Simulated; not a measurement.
**Coordination and Be-9 quadrupole coupling in SrBe13**

Cell: a Materials Project structure (computed, not necessarily an observed phase).

Space group Fm-3c (No. 226); a = 10.4185 Å.

```
site  Wyckoff  site symmetry       x       y       z
  Sr       8a            432  0.7500  0.2500  0.2500
 Be3       8b           m-3.  0.0000  0.5000  0.5000
 Be5      96i            m..  0.1105  0.3243  0.5000
```

One atom of each set is listed; the run and its k-mesh use a cell of 28 atoms with edges of 7.37, 7.37, 7.37 Å.

All values are calculated (DFT, r2SCAN, plane waves and PAW, scalar-relativistic, 500 eV cutoff, Γ-centred 6×6×6 k-points, Fermi–Dirac smearing 0.05 eV), not measured.

Q(Be-9) = 52.88 mb.

Question: Rank these Be sites by |C_Q|, smallest first.
A. Be5: 10 Be at 2.16–2.33 Å
B. Be3: 12 Be at 2.16 Å

Answer: B (0 MHz, η = –), A (0.236 MHz, η = 0.68).

Be3 sits on a cubic site, where every gradient vanishes.

The run finds no gap above 0.1 eV (a metal, or nearly one), so the gradients can move by 10 % or more with the k-mesh.

Run time: the run behind this (28 atoms in its input) took 55 s of wall time on one thread of Arm Neoverse V2. Command: `dft run input.yaml --threads 1 --pin off --max-ram 2560MiB --backend cpu --events-out ev --progress --plain --runs-dir out`. The host was shared with other jobs. The program was a development build.
